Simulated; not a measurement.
**FeGe2: the effect of functional**

FeGe2:

```xyz
6
Lattice="-2.9596 2.9596 2.4514 2.9596 -2.9596 2.4514 2.9596 2.9596 -2.4514" Properties=species:S:1:pos:R:3 pbc="T T T"
Ge   -0.9168    2.0427    2.4514
Ge    2.0427    0.9168    2.4514
Ge    0.9168    2.0427    0.0000
Ge    3.8764    0.9168    0.0000
Fe    0.0000    0.0000    1.2257
Fe    0.0000    0.0000    3.6771
```

The cell is a database's computed one.

Alike in all runs:

```yaml
Program: an electronic-structure code
Task: band structure
Potentials_or_basis: all-electron LAPW, scalar-relativistic
Cutoff: 293 eV (chosen from the basis error)
Basis_error_allowed: 0.002 eV/atom
k_mesh: 7 × 7 × 7
Occupations: fermi-dirac, width 0.05 eV
Spin: collinear spin, ferromagnetic start
Starting_moments: "[0.0, 0.0, 0.0, 0.0, 3.0, 3.0] μB"
```

```tsv
functional	pressure (GPa)	moment (μB)	largest force (eV/Å)
PBEsol	?	?	?
LDA	-9.5	2.24	0.22
r2SCAN	0.6	3.40	0.04
```

Problem. What does the run with functional PBEsol give?

Solution. Pressure -5.4 GPa; moment 2.40 μB; largest force 0.15 eV/Å.

Wall times with 6 atoms in the input: PBEsol band structure, 97 s; LDA band structure, 98 s; r2SCAN band structure, 2.4 min. They ran on 4 threads of Intel Xeon at 2.5 GHz (Skylake/Cascade Lake). This isn't a like-for-like benchmark. The hosts were shared, so the times are rough. The program was a development build.
